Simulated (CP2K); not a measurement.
Runs of CP2K 2026.2 on CdF2. The structure is cubic, space group Fm-3m (No. 225). The conventional cell has a = 5.388 Å, b = 5.388 Å, c = 5.388 Å, α = 90.00°, β = 90.00°, γ = 90.00°. Around Cd (site symmetry m-3m) lie 8 F at 2.33 Å. F (site symmetry -43m) is surrounded by 4 Cd at 2.33 Å. 

```csv
task,level,potentials or basis,cell,k mesh,smearing,EPS_DEFAULT,k points reduced by the point group,NGRIDS,points a segment of the path (NPOINTS),bands added on the path,gap on the mesh (eV),pressure (GPa)
band structure,TASK,"POTENTIAL_UZH Cd GTH-SCAN-q12, F GTH-SCAN-q7; TZVP-MOLOPT-SCAN-GTH basis",as given,9 × 9 × 9,fermi-dirac 0.05 eV,1.0E-9,yes,4,8,6,4.65,(a)
band structure,PBEsol,"POTENTIAL_UZH Cd GTH-PBE-q12, F GTH-PBE-q7; TZVP-MOLOPT-PBE-GTH basis",as given,9 × 9 × 9,fermi-dirac 0.01 eV,1.0E-9,yes,4,8,2,(b),1.4
relaxation of cell and atoms,RPBE,"POTENTIAL_UZH Cd GTH-PBE-q12, F GTH-PBE-q7; TZVP-MOLOPT-PBE-GTH basis",relaxed,7 × 7 × 7,fermi-dirac 0.05 eV,1.0E-9,-,4,-,-,2.95,0.0
band structure,TB-mBJ,"POTENTIAL_UZH Cd GTH-PBE-q12, F GTH-PBE-q7; TZVP-MOLOPT-PBE-GTH basis",as given,9 × 9 × 9,fermi-dirac 0.05 eV,1.0E-9,yes,4,8,6,2.60,-
band structure,SCAN,"POTENTIAL_UZH Cd GTH-SCAN-q12, F GTH-SCAN-q7; TZVP-MOLOPT-SCAN-GTH basis",as given,9 × 9 × 9,fermi-dirac 0.01 eV,1.0E-10,yes,5,10,6,3.67,1.3
```

Alike in all rows: no spin polarisation.

Fill in the values left out.

(a) 11.9; (b) 2.89.

Caveats: the basis of atomic orbitals isn't converged, which shifts pressures, moduli and gaps; the potentials were made for another functional, which shifts forces and pressure (some runs); an odd mesh through Γ misses points on the zone boundary, where band edges often lie (some runs); the run breaks the cell's symmetry a little (some runs); this is a model potential without an energy functional, so only levels have meaning (some runs).

A k mesh can miss the band edges, and the runs leave out spin-orbit coupling on Cd.

Not every run made on this cell is shown here.

Wall-clock times with 3 atoms in the input: PBEsol band structure, 43 s; TASK band structure, 1.9 min; SCAN band structure, 2.6 min; TB-mBJ band structure, 3.1 min; RPBE cell relaxation, 3.7 min. They ran on one thread of Arm Neoverse V2 or Intel Xeon Platinum 8488C (Sapphire Rapids). Launch command of the longest: `OMP_NUM_THREADS=1 cp2k.psmp -i cdf2_vcrelax.inp -o cdf2_vcrelax.out`. Each time covers all that its run computed. The hosts were shared, so the times are rough.
